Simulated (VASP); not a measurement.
## Cu3Pd under changes of volume

One of the cells (12.812 Å³/atom); the others are scaled copies at fixed shape and fractional positions:

```
CELL_PARAMETERS angstrom
3.71444 0.00000 0.00000
0.00000 3.71444 0.00000
0.00000 0.00000 3.71444
ATOMIC_POSITIONS crystal
Pd 0.00000 0.00000 0.00000
Cu 0.50000 0.50000 0.00000
Cu 0.50000 0.00000 0.50000
Cu 0.00000 0.50000 0.50000
```

```yaml
Program: VASP 6.6.1
Functional: PBEsol
Potentials_or_basis: VASP PAW PBE potentials, release 64 (Pd, Cu)
Cutoff: 520 eV
k_mesh: 7 × 7 × 7
Occupations: fermi-dirac, width 0.05 eV
Spin: no spin polarisation
```

| volume (Å³/atom) | energy over the lowest point (meV/atom) | pressure (GPa) |
| --- | --- | --- |
| 11.807 | 9.19 | 7.0 |
| 12.058 | 1.51 | 2.8 |
| 12.310 | 0.00 | -0.9 |
| 12.812 | ? | ? |
| 13.063 | 25.83 | -9.6 |
| 13.315 | 42.60 | -11.8 |

Question: What does the run at 12.812 Å³/atom give?

Answer: Energy over the lowest point 12.78 meV/atom; pressure -7.1 GPa.

Worked out: A Birch-Murnaghan fit of order 3 (a polynomial in V^(-2/3)) to the other rows has its minimum at 12.25 Å³/atom with B0 = V·E''(V) = 175 GPa and B' = 5.3. It gives 12.81 meV/atom at 12.812 Å³/atom, against the run's 12.78, and -dE/dV = -7.0 GPa, against -7.1.

Energies are extrapolated to zero smearing.

Caveats: the PAW data sets were made with another functional, which shifts forces and pressure a little.

Time and hardware: 6 timed runs behind this (PBEsol equation of state; inputs of 4 atoms) needed 32 to 47 s of wall time each (median 34 s), on one MPI rank of Intel Xeon Platinum 8259CL (Skylake/Cascade Lake). Launch command: `mpirun -np 1 vasp_std > vasp.out`. The hosts were shared with other jobs, which can slow a run.
